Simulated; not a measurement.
## TiO$_{2}$ (I4_1/amd), ideal shear of a crystal plane

Theory: DFT PBEsol, scalar-relativistic, plane waves, PAW. Cutoff 420 eV, Γ-centred 7×7×3 k-points, Gaussian smearing of 0.05 eV. No spin polarisation. Energies are free energies at this smearing, counted from the undisturbed cell; pressure is positive in compression.

The undisturbed cell (relaxed at this level):

```
Ti O
1.0
    -3.77067    0.00000    0.00000
     0.00000   -3.77067    0.00000
     0.00000    0.00000    9.54634
Ti O
4 8
Direct
  0.00000 0.00000 0.87500
  0.50000 0.50000 0.37500
  0.50000 0.00000 0.62500
  0.00000 0.50000 0.12500
  0.50000 0.50000 0.58262
  0.00000 0.00000 0.08262
  0.50000 0.00000 0.83262
  0.00000 0.50000 0.33262
  0.50000 0.00000 0.41738
  0.00000 0.50000 0.91738
  0.50000 0.50000 0.16738
  0.00000 0.00000 0.66738
```

The cut lies on the cell's a–b face, a (0 0 1) plane (indices in the standard cell, whose axes needn't be the Cartesian ones shown) of area 14.22 Å², between layers 1.58 Å apart. Vector c is tilted by f times 0·a + 1·b (length 3.771 Å) with the atoms' Cartesian places fixed: one unrelaxed fault a cell. The traction is dγ/du, the slope of γ against the slip u in Å. Some rows repeat others by symmetry and weren't run.

| f | γ (mJ/m²) | traction (GPa) |
| --- | --- | --- |
| 0.0000 | 0 | 0.0 |
| 0.1000 | 741 | 38.8 |
| 0.2000 | 2781 | 65.1 |
| 0.3000 | 5286 | 65.2 |
| 0.4000 | 7464 | 49.1 |
| 0.5000 | 8732 | 0.0 |
| 0.6000 | 7464 | -49.1 |
| 0.7000 | 5286 | -65.2 |
| 0.8000 | 2781 | -65.1 |
| 0.9000 | 741 | -38.8 |

Question: Read off the first barrier and the stress needed to climb it, and compare with Frenkel's sinusoid.

Answer: The first sampled maximum lies at f = 0.500, a slip of 1.89 Å, with γ ≈ 8732 mJ/m², which stands in for the unstable fault energy γ_us, and the steepest sampled slope before it is 65.2 GPa. A sinusoid γ = γ_us sin²(πu/λ) with its maximum there has λ = 3.77 Å and a largest slope πγ_us/λ = 72.8 GPa (1 mJ/m² per Å = 0.01 GPa).

Question: Is there a metastable fault on this line?

Answer: Apart from points where γ returns to about zero, no local minimum shows among the samples, so at this sampling the line offers no fault for a dislocation to split on; a fault can still lie off the line.

The cut is rigid; relaxing the faces lowers these energies and usually the stresses.

The gap closes along the scan, which can put kinks into the curve.

Cost: 6 runs of about 2.4 core-minutes in all, on Intel Xeon Platinum 8259CL (Skylake/Cascade Lake) (shared hosts).